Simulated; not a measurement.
CsCo$_{2}$S$_{2}$: what changed settings do

All trials start from this input:

```yaml
crystal:
  lattice:
    - [-1.8828744169, 1.8828744169, 7.3679823792]
    - [1.8828744169, -1.8828744169, 7.3679823792]
    - [1.8828744169, 1.8828744169, -7.3679823792]
  atoms:
    - { symbol: Cs, position: [0.0, 0.0, 0.0] }
    - { symbol: Co, position: [0.75, 0.25, 0.5], spin: 3.0 }
    - { symbol: Co, position: [0.25, 0.75, 0.5], spin: 3.0 }
    - { symbol: S, position: [0.34345614, 0.34345614, 0.0] }
    - { symbol: S, position: [0.65654386, 0.65654386, 0.0] }
basis:
  ecutwfc: 420
kpoints:
  mp_grid: { grid: [6, 6, 6] }
hamiltonian:
  xc: pbe
scf:
  occupations: { method: gaussian, width: 0.1 }
  lower_state_search: "off"
output:
  forces: true
  stress: true
  eigenvalues: true
  populations: true
magnetization:
  spin_polarized: true
```

Command:

```bash
dft run input.yaml --threads 1 --pin off --max-ram 1331MiB --backend cpu --events-out ev --progress --plain --runs-dir out
```

The run converges in 14 SCF iterations on 30 irreducible k-points: pressure -1.84 GPa, largest force 0.704 eV/Å, no gap, cell moment 4.20 μB.

The inputs are trials, many of them unsound on purpose. Their numbers show the effect of the settings and aren't properties of the material. Each trial's input is given as a difference from the reference's; energies are extrapolated to zero smearing where there is one, and pressure is positive in compression.

Trial 1:

```diff
 crystal:
   atoms:
-    - { symbol: Co, position: [0.75, 0.25, 0.5], spin: 3.0 }
-    - { symbol: Co, position: [0.25, 0.75, 0.5], spin: 3.0 }
-    - { symbol: S, position: [0.34345614, 0.34345614, 0.0] }
-    - { symbol: S, position: [0.65654386, 0.65654386, 0.0] }
+    - { symbol: Co, position: [0.75, 0.25, 0.5], spin: 2.02 }
+    - { symbol: Co, position: [0.25, 0.75, 0.5], spin: 2.02 }
+    - { symbol: S, position: [0.34345614, 0.34345614, 0.0], spin: 0.16 }
+    - { symbol: S, position: [0.65654386, 0.65654386, 0.0], spin: 0.16 }
 kpoints:
-  mp_grid: { grid: [6, 6, 6] }
+  mp_grid: { kspacing: 1.2 }
 hamiltonian:
-  xc: pbe
+  xc: pbesol
 scf:
+  mixing: { algorithm: anderson, ndim: 3, preconditioner: none }
+  initial_density: { chi_scale: 0, normalization: atom }
+  max_iter: 72
```

The run converges in 23 SCF iterations on 4 irreducible k-points: pressure -7.58 GPa, largest force 1.895 eV/Å, no gap, cell moment 3.28 μB. It warns that the state wasn't tested for a lower one.

Trial 2 (volume scaled):

```diff
 crystal:
   lattice:
-    - [-1.8828744169, 1.8828744169, 7.3679823792]
-    - [1.8828744169, -1.8828744169, 7.3679823792]
-    - [1.8828744169, 1.8828744169, -7.3679823792]
+    - [-2.0602114025, 2.0602114025, 8.0619297679]
+    - [2.0602114025, -2.0602114025, 8.0619297679]
+    - [2.0602114025, 2.0602114025, -8.0619297679]
   atoms:
-    - { symbol: Co, position: [0.75, 0.25, 0.5], spin: 3.0 }
-    - { symbol: Co, position: [0.25, 0.75, 0.5], spin: 3.0 }
-    - { symbol: S, position: [0.34345614, 0.34345614, 0.0] }
-    - { symbol: S, position: [0.65654386, 0.65654386, 0.0] }
+    - { symbol: Co, position: [0.75, 0.25, 0.5], spin: 2.02 }
+    - { symbol: Co, position: [0.25, 0.75, 0.5], spin: 2.02 }
+    - { symbol: S, position: [0.34345614, 0.34345614, 0.0], spin: 0.16 }
+    - { symbol: S, position: [0.65654386, 0.65654386, 0.0], spin: 0.16 }
 basis:
-  ecutwfc: 420
+  ecutwfc: 290
 kpoints:
-  mp_grid: { grid: [6, 6, 6] }
+  mp_grid: { grid: [3, 2, 2], shift: [0, 0, 0.5] }
 hamiltonian:
+  dispersion: d3bjatm
+accuracy: high
```

The run converges in 29 SCF iterations on 6 irreducible k-points: pressure -10.61 GPa, largest force 1.508 eV/Å, cell moment 5.00 μB. It warns that the cutoff lies under the recommended one, 420 eV for these potentials; that the mesh lowers the symmetry.

Trial 3:

```diff
 crystal:
   atoms:
-    - { symbol: Co, position: [0.75, 0.25, 0.5], spin: 3.0 }
-    - { symbol: Co, position: [0.25, 0.75, 0.5], spin: 3.0 }
-    - { symbol: S, position: [0.34345614, 0.34345614, 0.0] }
-    - { symbol: S, position: [0.65654386, 0.65654386, 0.0] }
+    - { symbol: Co, position: [0.75, 0.25, 0.5], spin: 2.02 }
+    - { symbol: Co, position: [0.25, 0.75, 0.5], spin: 2.02 }
+    - { symbol: S, position: [0.34345614, 0.34345614, 0.0], spin: 0.16 }
+    - { symbol: S, position: [0.65654386, 0.65654386, 0.0], spin: 0.16 }
 basis:
-  ecutwfc: 420
+  ecutwfc: "0.4 keV"
+  xc_grid: 3
 kpoints:
-  mp_grid: { grid: [6, 6, 6] }
+  mp_grid: { grid: [1, 6, 6] }
 scf:
+  max_iter: 79
```

The program refuses the input:

```text
Error: YAML parse error: error: line 13 column 12: unknown unit factor `keV`
```

Next try, with these keys changed back:

```diff
 basis:
-  ecutwfc: "0.4 keV"
+  ecutwfc: 420
```

The run converges in 24 SCF iterations on 13 irreducible k-points: energy 9.13 meV per atom above the reference, pressure -1.37 GPa, largest force 0.642 eV/Å, no gap, cell moment 4.36 μB. It warns that the mesh lowers the symmetry.

Trial 4:

```diff
 crystal:
   atoms:
-    - { symbol: Co, position: [0.75, 0.25, 0.5], spin: 3.0 }
-    - { symbol: Co, position: [0.25, 0.75, 0.5], spin: 3.0 }
-    - { symbol: S, position: [0.34345614, 0.34345614, 0.0] }
-    - { symbol: S, position: [0.65654386, 0.65654386, 0.0] }
+    - { symbol: Co, position: [0.75, 0.25, 0.5], spin: 2.02 }
+    - { symbol: Co, position: [0.25, 0.75, 0.5], spin: 2.02 }
+    - { symbol: S, position: [0.34345614, 0.34345614, 0.0], spin: 0.16 }
+    - { symbol: S, position: [0.65654386, 0.65654386, 0.0], spin: 0.16 }
-basis:
-  ecutwfc: 420
+basis: {}
 kpoints:
-  mp_grid: { grid: [6, 6, 6] }
+  mp_grid: { grid: [2, 2, 2] }
 scf:
-  occupations: { method: gaussian, width: 0.1 }
+  occupations: { method: cold, width: 0.04 }
+  mixing: { algorithm: msr1, q_tf: 1.5 }
+  initial_density: { chi_scale: 0, normalization: atom }
+  max_iter: 40
```

The run converges in 15 SCF iterations on 4 irreducible k-points: energy 46.8 meV per atom above the reference, pressure -1.98 GPa, largest force 0.994 eV/Å, no gap, cell moment 4.00 μB. It warns that the state wasn't tested for a lower one.

Trial 5:

```diff
 crystal:
   atoms:
-    - { symbol: Co, position: [0.75, 0.25, 0.5], spin: 3.0 }
-    - { symbol: Co, position: [0.25, 0.75, 0.5], spin: 3.0 }
+    - { symbol: Co, position: [0.75, 0.25, 0.5] }
+    - { symbol: Co, position: [0.25, 0.75, 0.5] }
 basis:
+  ecutrho_ratio: 3
 kpoints:
-  mp_grid: { grid: [6, 6, 6] }
+  mp_grid: { kspacing: 1.3 }
 scf:
-  lower_state_search: "off"
 output:
-  forces: true
-  stress: true
+  forces: false
+  stress: false
-  populations: true
```

The run converges in 15 SCF iterations on 4 irreducible k-points: energy 46.2 meV per atom above the reference, no gap, cell moment 3.99 μB. It warns that the density cutoff lies under the recommended one; that no starting moments were given.

Wall time of the runs with 5 atoms in the input, where recorded: PBEsol single point, 9.3 s; PBE+D3(BJ)+ATM single point, 14 s; PBE single point (4 runs), 6.1 to 37 s each. They ran on one thread (processor not recorded). Each time covers all that its run computed. The program was a development build.
